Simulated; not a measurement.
Method: DFT PBE, scalar-relativistic, plane waves, PAW. All cells share a 420 eV cutoff and Γ-centred k meshes spaced about 0.3 Å⁻¹ or finer (0.25 for metals, 2π included). No spin polarisation.

#1 is a structure of YB6 on record, a cell as deposited in COD. #2 is the lowest cell that a search over 34 trial structures found without seeing #1, relaxed at this level.

#1.

```
Y B
1.0
     4.11300    0.00000    0.00000
     0.00000    4.11300    0.00000
     0.00000    0.00000    4.11300
Y B
1 6
Cartesian
  0.0000 0.0000 0.0000
  0.8514 2.0565 2.0565
  2.0565 0.8514 2.0565
  3.2616 2.0565 2.0565
  2.0565 3.2616 2.0565
  2.0565 2.0565 0.8514
  2.0565 2.0565 3.2616
```

#2.

```
Y B
1.0
     4.09759    0.00000    0.00000
     0.00000    4.09759    0.00000
     0.00000    0.00000    4.09759
Y B
1 6
Direct
  0.00000 0.00000 0.00000
  0.50000 0.50000 0.19892
  0.80108 0.50000 0.50000
  0.50000 0.80108 0.50000
  0.50000 0.19892 0.50000
  0.19892 0.50000 0.50000
  0.50000 0.50000 0.80108
```

Question: Relax #1 in the same way. Is it the structure of #2, and which is lower?

Answer: #1 relaxes into the same structure; its volume changes by −1.1 % to 9.83 Å³/atom. The entry's cell lengths or inner coordinates differ somewhat from later room-temperature determinations. The two are level, and the search found it.

Some types were kept out of the candidates beforehand, so the set may lack a known form.

Timing: 3 of the runs behind this (PBE cell relaxation; inputs of 7 atoms) needed 13 to 14 s of wall time each, on one thread of Arm Neoverse V1. Launch command: `dft run input.yaml --threads 1 --pin off --max-ram 2560MiB --backend cpu --events-out ev --progress --plain --runs-dir out`. The hosts were shared, so the times are rough. The program was a development build.
